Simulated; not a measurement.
# Ru: energy and pressure over a range of volumes, part 2 of 2

How stiff is Ru, and at what volume does the pressure vanish? The cell is scaled evenly, atoms carried along, and solved with LAPW, PAW and all-electron datasets made for the crystal.

DFT r²SCAN; a Materials Project cell. «Crystal datasets» are all-electron PAW datasets made for this crystal.

**7. Volume × 1.025, LAPW**

input.yaml reads:

```yaml
crystal:
  lattice:
    - [2.7302060883, 0.0, 0.0]
    - [-1.3651030441, 2.36442783, 0.0]
    - [0.0, 0.0, 4.3033769481]
  atoms:
    - { symbol: Ru, position: [0.3333333333, 0.6666666667, 0.25] }
    - { symbol: Ru, position: [0.6666666667, 0.3333333333, 0.75] }
kpoints:
  mp_grid: { grid: [14, 14, 8] }
scf:
  occupations: { method: fermi_dirac, width: 0.05 }
hamiltonian:
  xc: r2scan
  pseudopotentials: { kind: all_electron, lapw: { basis_error: 0.001 } }
output:
  forces: true
  stress: true
  eigenvalues: true
```

Standard output (excerpt; [...] marks lines left out):

```text
LAPW: plane waves up to 8.528 Å⁻¹, error target 1.0e-3 eV per atom; small_component_spin mean_spin; Ru in spheres of 1.334 Å, 26 of its electrons in bands, Dirac shells []
[...]
Pseudopotentials: kind: all_electron
Pseudopotential: Ru, LAPW, valence charge 26, Koelling and Harmon's equation, gaussian nucleus
Functional definition: r2SCAN
[...]
Crystal: 2 atoms, lattice volume = 27.780 Å³
Basis set: ecut = 277.1101152795481 eV, 299 PW (Γ), exchange–correlation at level 3
Bands: 32, of which v1, the nominal top of the filled ones, is band 26 counted from 1 (25 counted from 0)
Symmetry: 24 space group operations
Space group: P63/mmc (ITA 194), of the structure as read, at distance tolerance 3.0e-5 Å
k-points: 120 of 1568
[...]
SCF iter   1: F=—  HF=-246626.813589 eV  |F-HF|=—  |Δ(HF+E_count)|=         —  Δρ=4.41e-2  dr2=2.71e-1  dr2_τ=1.41e0  ethr=5.19e-4  ⟨swp⟩=2.6  Hψ=24915  notcnv=0
[...]
the basis was enlarged: its passes take 3.5 MiB over the memory plan, 1 of 1 planned eigensolver slots
[...]
SCF iter   8: F=-246625.888059 eV  HF=-246625.888059 eV  |F-HF|=2.52e-8  |Δ(HF+E_count)|=   5.15e-7  Δρ=1.63e-5  dr2=5.92e-8  dr2_τ=1.39e-9  ethr=1.65e-9  ⟨swp⟩=3.0  Hψ=11817  notcnv=0
[...]
SCF converged after 8 iterations
Free energy (F): -246625.888059 eV
[...]
E sigma→0 (E₀):  -246625.879924 eV
Entropy (-TS):   -0.016270 eV (-8.135 meV/atom)
Fermi energy:    24.917343 eV
[...]
--- Forces (eV/Å), atoms counted from 1 ---
  atom   1  Ru     0.00000000    -0.00000000     0.00000000
  atom   2  Ru     0.00000000     0.00000000     0.00000000
[...]
--- Stress (GPa, compression-positive) ---
       -8.701728      -0.000000       0.000000
       -0.000000      -8.701728       0.000000
        0.000000       0.000000      -9.613027
  P = ⅓ Tr σ = -9.0055 GPa (-90.055 kbar)
--- Band table (eV; the first three rows and the last of 120) ---
[...]
```

It took 59 s on 1 thread, shared host.

Result: pressure -9.01 GPa; no gap.

**8. Volume × 1.025, PAW**

Changes to input.yaml since step 7:

```diff
@@ -14,3 +14,3 @@
   xc: r2scan
-  pseudopotentials: { kind: all_electron, lapw: { basis_error: 0.001 } }
+  pseudopotentials: { kind: paw }
 output:
@@ -19 +19,2 @@
   eigenvalues: true
+  efg: { contact_densities: true }
```

Standard output (excerpt; [...] marks lines left out):

```text
Ru: output.efg is read without spin–orbit coupling, which moves field gradients at and beside such atoms by some per cent and up to a factor of two; PAW files take it under magnetization.noncollinear and magnetization.spin_orbit
[...]
[... 3 set-up lines as earlier in the session ...]
[...]
Crystal: 2 atoms, lattice volume = 27.780 Å³
Basis set: ecut = 500 eV, 687 PW (Γ), exchange–correlation on 80×80×128 points (64 copies of the dense FFT grid, shifted against one another)
Bands: 20, of which v1, the nominal top of the filled ones, is band 16 counted from 1 (15 counted from 0)
[... 2 set-up lines as earlier in the session ...]
k-points: 120 of 1568
[...]
  atom   2  Ru     0.00000000    -0.00000000     0.00000000
[...]
--- Stress (GPa, compression-positive) ---
       -8.772575       0.000000       0.000000
        0.000000      -8.772575       0.000000
        0.000000       0.000000      -9.685370
  P = ⅓ Tr σ = -9.0768 GPa (-90.768 kbar)
--- PAW observables at the nuclei: V_zz in 10²¹ V/m², potentials from the cell's mean, atoms counted from 1 ---
  atom   1  Ru V_zz =    -0.928236   η = 0.0000   by run symmetry: allowed
            electrostatic potential = -6804.262302 V   contact ρ = 718998.684501 e/Å³
  atom   2  Ru V_zz =    -0.928236   η = 0.0000   by run symmetry: allowed
            electrostatic potential = -6804.262302 V   contact ρ = 718998.684501 e/Å³
--- Band table (eV; the first three rows and the last of 120) ---
  k-point 0: bands = ["-52.5526", "-52.3459", "-22.2522", "-21.3203", "-21.3203", "-21.1470", "-21.1470", "-21.1032", "14.5505", "16.4447", "20.1312", "20.1312", "20.3419", "20.8144", "20.8144", "21.2917", "21.2917", "23.9250", "23.9250", "24.1086"]
[...]
```

Wall time 14 s (1 thread, shared host).

Read from it: pressure -9.08 GPa; no gap; Vzz Ru1 -0.93 (η = 0.00) (10²¹ V/m²).

**9. Volume × 1.05, LAPW**

input.yaml reads:

```yaml
crystal:
  lattice:
    - [2.7522248302, 0.0, 0.0]
    - [-1.3761124151, 2.3834966199, 0.0]
    - [0.0, 0.0, 4.3380830997]
  atoms:
    - { symbol: Ru, position: [0.3333333333, 0.6666666667, 0.25] }
    - { symbol: Ru, position: [0.6666666667, 0.3333333333, 0.75] }
kpoints:
  mp_grid: { grid: [14, 14, 8] }
scf:
  occupations: { method: fermi_dirac, width: 0.05 }
hamiltonian:
  xc: r2scan
  pseudopotentials: { kind: all_electron, lapw: { basis_error: 0.001 } }
output:
  forces: true
  stress: true
  eigenvalues: true
```

Standard output (excerpt; [...] marks lines left out):

```text
LAPW: plane waves up to 8.455 Å⁻¹, error target 1.0e-3 eV per atom; small_component_spin mean_spin; Ru in spheres of 1.344 Å, 26 of its electrons in bands, Dirac shells []
[...]
[... 3 set-up lines as earlier in the session ...]
[...]
Crystal: 2 atoms, lattice volume = 28.457 Å³
Basis set: ecut = 272.33432472297903 eV, 299 PW (Γ), exchange–correlation at level 3
Bands: 32, of which v1, the nominal top of the filled ones, is band 26 counted from 1 (25 counted from 0)
[... 1 set-up line as earlier in the session ...]
Space group: P63/mmc (ITA 194), of the structure as read, at distance tolerance 3.1e-5 Å
k-points: 120 of 1568
[...]
SCF iter   1: F=—  HF=-246626.780124 eV  |F-HF|=—  |Δ(HF+E_count)|=         —  Δρ=4.33e-2  dr2=2.72e-1  dr2_τ=1.48e0  ethr=5.21e-4  ⟨swp⟩=2.6  Hψ=24881  notcnv=0
[...]
the basis was enlarged: its passes take 3.5 MiB over the memory plan, 1 of 1 planned eigensolver slots
[...]
SCF iter   8: F=-246625.835506 eV  HF=-246625.835506 eV  |F-HF|=3.07e-8  |Δ(HF+E_count)|=   4.32e-7  Δρ=1.68e-5  dr2=6.74e-8  dr2_τ=8.71e-10  ethr=1.65e-9  ⟨swp⟩=3.0  Hψ=11860  notcnv=0
[...]
SCF converged after 8 iterations
Free energy (F): -246625.835506 eV
[...]
E sigma→0 (E₀):  -246625.827143 eV
Entropy (-TS):   -0.016726 eV (-8.363 meV/atom)
Fermi energy:    24.192373 eV
[...]
--- Forces (eV/Å), atoms counted from 1 ---
  atom   1  Ru     0.00000000     0.00000000     0.00000000
  atom   2  Ru     0.00000000    -0.00000000     0.00000000
[...]
--- Stress (GPa, compression-positive) ---
      -15.223071      -0.000000       0.000000
        0.000000     -15.223071       0.000000
        0.000000       0.000000     -16.574921
  P = ⅓ Tr σ = -15.6737 GPa (-156.737 kbar)
--- Band table (eV; the first three rows and the last of 120) ---
[...]
```

Run time: 60 s. Hardware: 1 thread, shared host.

Result: pressure -15.67 GPa; no gap.

**10. Volume × 1.05, PAW**

Changes to input.yaml since step 9:

```diff
@@ -14,3 +14,3 @@
   xc: r2scan
-  pseudopotentials: { kind: all_electron, lapw: { basis_error: 0.001 } }
+  pseudopotentials: { kind: paw }
 output:
@@ -19 +19,2 @@
   eigenvalues: true
+  efg: { contact_densities: true }
```

Standard output (excerpt; [...] marks lines left out):

```text
Ru: output.efg is read without spin–orbit coupling, which moves field gradients at and beside such atoms by some per cent and up to a factor of two; PAW files take it under magnetization.noncollinear and magnetization.spin_orbit
[...]
[... 3 set-up lines as earlier in the session ...]
[...]
Crystal: 2 atoms, lattice volume = 28.457 Å³
Basis set: ecut = 500 eV, 711 PW (Γ), exchange–correlation on 96×96×128 points (64 copies of the dense FFT grid, shifted against one another)
Bands: 20, of which v1, the nominal top of the filled ones, is band 16 counted from 1 (15 counted from 0)
[... 2 set-up lines as earlier in the session ...]
k-points: 120 of 1568
[...]
  atom   2  Ru     0.00000000    -0.00000000     0.00000000
[...]
--- Stress (GPa, compression-positive) ---
      -15.281328       0.000000       0.000000
        0.000000     -15.281328       0.000000
        0.000000       0.000000     -16.636078
  P = ⅓ Tr σ = -15.7329 GPa (-157.329 kbar)
--- PAW observables at the nuclei: V_zz in 10²¹ V/m², potentials from the cell's mean, atoms counted from 1 ---
  atom   1  Ru V_zz =    -0.877518   η = 0.0000   by run symmetry: allowed
            electrostatic potential = -6803.519179 V   contact ρ = 718996.627609 e/Å³
  atom   2  Ru V_zz =    -0.877518   η = 0.0000   by run symmetry: allowed
            electrostatic potential = -6803.519179 V   contact ρ = 718996.627609 e/Å³
--- Band table (eV; the first three rows and the last of 120) ---
  k-point 0: bands = ["-53.1759", "-52.9889", "-22.8336", "-21.9724", "-21.9724", "-21.8116", "-21.8116", "-21.7719", "14.0224", "15.9626", "19.5536", "19.5536", "19.7544", "20.2097", "20.2097", "20.6688", "20.6688", "23.2096", "23.2096", "23.4112"]
[...]
```

It took 14 s on 1 thread, shared host.

Result: pressure -15.73 GPa; no gap; Vzz Ru1 -0.88 (η = 0.00) (10²¹ V/m²).

**11. Volume × 1.05, crystal datasets**

Changes to input.yaml since step 10:

```diff
@@ -14,3 +14,3 @@
   xc: r2scan
-  pseudopotentials: { kind: paw }
+  pseudopotentials: { kind: all_electron, datasets: crystal }
 output:
```

Standard output (excerpt; [...] marks lines left out):

```text
[...]
band count auto-derived: 21 (N_el = 32.0; filled up to band 16; 20 by the electrons, moments and atoms)
Ru: output.efg is read without spin–orbit coupling, which moves field gradients at and beside such atoms by some per cent and up to a factor of two; PAW files take it under magnetization.noncollinear and magnetization.spin_orbit
[...]
[... 1 set-up line as earlier in the session ...]
Pseudopotential: Ru, paw, valence charge 16, recommended cutoff 280 eV (normal), Koelling and Harmon's equation, gaussian nucleus
[... 1 set-up line as earlier in the session ...]
[...]
Crystal: 2 atoms, lattice volume = 28.457 Å³
Basis set: ecut = 280 eV, 311 PW (Γ), exchange–correlation on 60×60×96 points (27 copies of the dense FFT grid, shifted against one another)
Bands: 21, of which v1, the nominal top of the filled ones, is band 16 counted from 1 (15 counted from 0)
[... 1 set-up line as earlier in the session ...]
[...]
  atom   1  Ru     0.00000000     0.00000000     0.00000000
  atom   2  Ru     0.00000000    -0.00000000     0.00000000
[...]
--- Stress (GPa, compression-positive) ---
      -15.234114       0.000000       0.000000
        0.000000     -15.234114       0.000000
        0.000000       0.000000     -16.576117
  P = ⅓ Tr σ = -15.6814 GPa (-156.814 kbar)
--- PAW observables at the nuclei: V_zz in 10²¹ V/m², potentials from the cell's mean, atoms counted from 1 ---
  atom   1  Ru V_zz =    -0.967613   η = 0.0000   by run symmetry: allowed
            electrostatic potential = -6804.344273 V   contact ρ = 718376.831469 e/Å³
  atom   2  Ru V_zz =    -0.967613   η = 0.0000   by run symmetry: allowed
            electrostatic potential = -6804.344273 V   contact ρ = 718376.831469 e/Å³
--- Band table (eV; the first three rows and the last of 120) ---
  k-point 0: bands = ["-51.0430", "-50.8559", "-20.6994", "-19.8392", "-19.8392", "-19.6783", "-19.6783", "-19.6378", "16.1570", "18.0981", "21.6887", "21.6887", "21.8898", "22.3444", "22.3444", "22.8034", "22.8034", "25.3422", "25.3422"]
[...]
```

Wall time 38 s (1 thread, shared host).

Read from it: pressure -15.68 GPa; no gap; Vzz Ru1 -0.97 (η = 0.00) (10²¹ V/m²).

**12. The equation of state**

The rows at scale 1 come from earlier runs of the unscaled cell with the same settings.

| method | volume (Å³/atom) | F above the lowest (meV/atom) | pressure (GPa) | Vzz Ru1 (10²¹ V/m²) |
| --- | --- | --- | --- | --- |
| LAPW | 12.874 | 33.4 | 18.00 | – |
| LAPW | 13.212 | 6.5 | 7.66 | – |
| LAPW | 13.551 | 0.0 | -1.28 | – |
| LAPW | 13.890 | 11.1 | -9.01 | – |
| LAPW | 14.229 | 37.3 | -15.67 | – |
| PAW | 12.874 | 33.0 | 17.90 | -1.11 |
| PAW | 13.212 | 6.3 | 7.57 | -1.05 |
| PAW | 13.551 | 0.0 | -1.36 | -1.00 |
| PAW | 13.890 | 11.2 | -9.08 | -0.93 |
| PAW | 14.229 | 37.6 | -15.73 | -0.88 |
| crystal datasets | 12.874 | – | 17.98 | -1.22 |
| crystal datasets | 13.551 | – | -1.30 | -1.09 |
| crystal datasets | 14.229 | – | -15.68 | -0.97 |

**13. Summary of results**

This closing draws on all 2 parts.

```
                      quantity           value
     equilibrium volume (LAPW)  13.500 Å³/atom
           bulk modulus (LAPW)         338 GPa
its pressure derivative (LAPW)             4.8
      equilibrium volume (PAW)  13.496 Å³/atom
            bulk modulus (PAW)         338 GPa
 its pressure derivative (PAW)             4.8
```

**Reading.** A third-order Birch-Murnaghan fit to the LAPW pressures puts zero pressure at 13.50 Å³/atom, -0.4 % from the given cell, with a bulk modulus of 338 GPa. Shape and positions are held, so a fully relaxed modulus can be lower. PAW's volume lies -0.02 % and its modulus less than 0.1 % from LAPW's. No thermal or zero-point expansion is included.
